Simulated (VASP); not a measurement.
# BP (P6_3mc) in VASP: a series of runs, part 2 of 2

VASP 6.6.1.

**5. Single point, PBE0(alpha)**

The input, POSCAR:

```
BP
1.0
    3.1883156361      0.0000000000      0.0000000000
   -1.5941578181      2.7611623362      0.0000000000
    0.0000000000      0.0000000000      5.2900735300
P B
2 2
Direct
    0.3333333333      0.6666666667      0.3745926600
    0.6666666667      0.3333333333      0.8745926600
    0.3333333333      0.6666666667      0.0004073400
    0.6666666667      0.3333333333      0.5004073400
```

The input, INCAR.step1:

```
SYSTEM = BP
PREC     = Accurate       ! precision mode
ENCUT    = 520            ! plane-wave cutoff, eV
EDIFF    = 1E-5           ! SCF threshold, eV
ISMEAR   = -1             ! smearing method
SIGMA    = 0.05           ! smearing width, eV
LREAL    = .FALSE.        ! projectors in reciprocal space
LASPH    = .TRUE.         ! aspherical terms in the spheres
NELM     = 100            ! most SCF steps
ALGO     = Normal         ! electronic algorithm
ISIF     = 2              ! what is computed and relaxed
LWAVE    = .TRUE.         ! write WAVECAR
LCHARG   = .FALSE.        ! write CHGCAR
NBANDS   = 16             ! bands
GGA      = PE             ! functional
```

The input, INCAR.step2:

```
SYSTEM = BP
PREC     = Accurate       ! precision mode
ENCUT    = 520            ! plane-wave cutoff, eV
EDIFF    = 1E-7           ! SCF threshold, eV
ISMEAR   = -1             ! smearing method
SIGMA    = 0.05           ! smearing width, eV
LREAL    = .FALSE.        ! projectors in reciprocal space
LASPH    = .TRUE.         ! aspherical terms in the spheres
NELM     = 100            ! most SCF steps
ALGO     = Normal         ! electronic algorithm
ISIF     = 2              ! what is computed and relaxed
LWAVE    = .FALSE.        ! write WAVECAR
LCHARG   = .FALSE.        ! write CHGCAR
GGA      = PE             ! functional
LHFCALC  = .TRUE.         ! exact exchange
AEXX     = 0.2            ! exact-exchange fraction
PRECFOCK = Fast         
HFRCUT   = -1           
NBANDS   = 16             ! bands
ISTART   = 1
```

The input, KPOINTS:

```
Automatic mesh
0
G
  5 5 3
  0 0 0
```

Potentials or basis: VASP PAW PBE potentials, release 64 (P, B).

Run with:

```bash
cat potpaw_PBE.64/P/POTCAR potpaw_PBE.64/B/POTCAR > POTCAR
cp INCAR.step1 INCAR
mpirun -np 1 vasp_std > vasp.out
cp INCAR.step2 INCAR
mpirun -np 1 vasp_std > vasp.out
```

OUTCAR:

```text
SYSTEM = BP
   PREC = Accurate
   ENCUT = 520
   EDIFF = 1E-7
   ISMEAR = -1
   LREAL = .FALSE.
   LASPH = .TRUE.
   NELM = 100
   ISIF = 2
   GGA = PE
   LHFCALC = .TRUE.
   AEXX = 0.2
   PRECFOCK = Fast
   ISTART = 1

 ion  position               nearest neighbor table
   1  0.333  0.667  0.375-   4 1.96   4 1.96   4 1.96   3 1.98
   2  0.667  0.333  0.875-   3 1.96   3 1.96   3 1.96   4 1.98
   3  0.333  0.667  0.000-   2 1.96   2 1.96   2 1.96   1 1.98
   4  0.667  0.333  0.500-   1 1.96   1 1.96   1 1.96   2 1.98

[... 385 lines left out ...]
  --------------------------------------------------------------------------------------
  -------------------------------------------------------------------------------------
  Total       -0.1682256     -0.1682256     -0.4417723      0.0000000      0.0000000      0.0000000
  in kB       -5.7874569     -5.7874569    -15.1982676      0.0000000      0.0000000      0.0000000
  external PRESSURE =      -8.9243938 kB  Pullay stress =       0.0000000 kB

 VOLUME and BASIS-vectors are now :
 -----------------------------------------------------------------------------
  energy-cutoff  :      520.00
  volume of cell :       46.57
      direct lattice vectors                 reciprocal lattice vectors
     3.188315636  0.000000000  0.000000000     0.313645233  0.181083160  0.000000000
    -1.594157818  2.761162336  0.000000000     0.000000000  0.362166319  0.000000000
     0.000000000  0.000000000  5.290073530     0.000000000  0.000000000  0.189033289

 POSITION                                       TOTAL-FORCE (eV/Angst)
 -----------------------------------------------------------------------------------
     -0.00000      1.84077      1.98162         0.000000      0.000000      0.032345
      1.59416      0.92039      4.62666         0.000000     -0.000000      0.032345
     -0.00000      1.84077      0.00215         0.000000      0.000000     -0.032345
      1.59416      0.92039      2.64719        -0.000000     -0.000000     -0.032345
 -----------------------------------------------------------------------------------
    total drift:                               -0.000000      0.000000     -0.000033

  FREE ENERGIE OF THE ION-ELECTRON SYSTEM (eV)
  ---------------------------------------------------
  free  energy   TOTEN  =       -30.2943763076 eV

  energy  without entropy=      -30.2943763075  energy(sigma->0) =      -30.29437631
```

Run time: 3.6 min. Hardware: 1 thread of Intel Xeon Platinum 8375C at 2.90GHz (Ice Lake), shared host; peak memory 0.16 GiB.

What came out:

```
Free energy            : -30.2944 eV
Pressure               : -0.9 GPa
Largest force          : 0.032 eV/Å
Band gap on the k mesh : 2.50 eV, indirect (least direct gap 4.02 eV)
```

Forces on the atoms (eV/Å):
```
P    0.000  0.000  0.032
P    0.000  0.000  0.032
B    0.000  0.000 -0.032
B    0.000  0.000 -0.032
```

Caveat: the k mesh is coarse (spacing up to 0.46 Å⁻¹), so the values aren't converged, least of all with exact exchange; the PAW data sets were made with another functional, which shifts forces and pressure a little; an odd mesh through Γ misses points on the zone boundary, where band edges often lie.

**6. Single point, PBE0(alpha)**

POSCAR is that of step 5.

INCAR.step1 is that of step 5.

Changes to INCAR.step2 since step 5:

```diff
@@ -15,3 +15,3 @@
 LHFCALC  = .TRUE.         ! exact exchange
-AEXX     = 0.2            ! exact-exchange fraction
+AEXX     = 0.25           ! exact-exchange fraction
 PRECFOCK = Fast
```

KPOINTS is that of step 5.

Potentials or basis: VASP PAW PBE potentials, release 64 (P, B).

Run with:

```bash
cat potpaw_PBE.64/P/POTCAR potpaw_PBE.64/B/POTCAR > POTCAR
cp INCAR.step1 INCAR
mpirun -np 1 vasp_std > vasp.out
cp INCAR.step2 INCAR
mpirun -np 1 vasp_std > vasp.out
```

Run time: 3.9 min. Hardware: 1 thread of Intel Xeon Platinum 8375C at 2.90GHz (Ice Lake), shared host; peak memory 0.16 GiB.

The run converged. Its results:

- Free energy: -31.4426 eV
- Pressure: -1.5 GPa
- Largest force: 0.034 eV/Å
- Band gap on the k mesh: 2.80 eV, indirect (least direct gap 4.35 eV)

Forces in eV/Å, atoms in the order of the input:
```
P    0.000  0.000  0.034
P    0.000  0.000  0.034
B    0.000  0.000 -0.034
B    0.000  0.000 -0.034
```

Stress tensor (GPa, compression positive):
```
-1.20  0.00  0.00
 0.00 -1.20  0.00
 0.00  0.00 -2.13
```

Levels at points of the mesh, in eV from the valence-band top:
| k point | band 4 | band 5 | band 6 | band 7 | band 8 | band 9 | band 10 | band 11 | band 12 | band 13 |
| --- | --- | --- | --- | --- | --- | --- | --- | --- | --- | --- |
| (0.00, 0.00, 0.00) | -2.35 | -2.35 | -0.43 | 0.00 | 0.00 | 4.35 | 4.35 | 4.86 | 4.90 | 7.63 |

Caveat: the k mesh is coarse (spacing up to 0.46 Å⁻¹), so the values aren't converged, least of all with exact exchange; the PAW data sets were made with another functional, which shifts forces and pressure a little; an odd mesh through Γ misses points on the zone boundary, where band edges often lie.

**7. The reference run**

An earlier run on the cell as given: functional PBE; potentials or basis VASP PAW PBE potentials, release 64 (P, B); cutoff 520 eV; k mesh 10 × 10 × 5; occupations fermi-dirac, width 0.05 eV; no spin polarisation.

- Pressure: 1.4 GPa
- Largest force: 0.004 eV/Å
- Band gap on the k mesh: 1.16 eV, indirect (least direct gap 2.74 eV)

**8. Overview**

| level | k mesh | share of exact exchange | grid for exact exchange (PRECFOCK) | exchange at q = 0 | mesh quality | gap on the mesh (eV) | pressure (GPa) | largest force (eV/Å) |
| --- | --- | --- | --- | --- | --- | --- | --- | --- |
| PBE0(alpha) | 5 × 5 × 3 | 0.05 | Fast | truncated | coarse | 1.61 | 1.0 | 0.03 |
| PBE0(alpha) | 5 × 5 × 3 | 0.1 | Fast | truncated | coarse | 1.91 | 0.4 | 0.03 |
| PBE0(alpha) | 5 × 5 × 3 | 0.15 | Fast | truncated | coarse | 2.20 | -0.3 | 0.03 |
| PBE0(alpha) | 5 × 5 × 3 | 0.2 | Fast | truncated | coarse | 2.50 | -0.9 | 0.03 |
| PBE0(alpha) | 5 × 5 × 3 | 0.25 | Fast | truncated | coarse | 2.80 | -1.5 | 0.03 |
| PBE | 10 × 10 × 5 | - | - | - | not flagged | 1.16 | 1.4 | - |

Alike in all rows: task single point; potentials or basis VASP PAW PBE potentials, release 64 (P, B); no spin polarisation; cell as given; cutoff (eV) 520; smearing fermi-dirac 0.05 eV.

Caveats: some runs use coarse meshes; an odd mesh through Γ misses points on the zone boundary, where band edges often lie; the PAW data sets were made with another functional, which shifts forces and pressure a little (some runs).

Absolute energies hang on the potentials; compare differences alone.
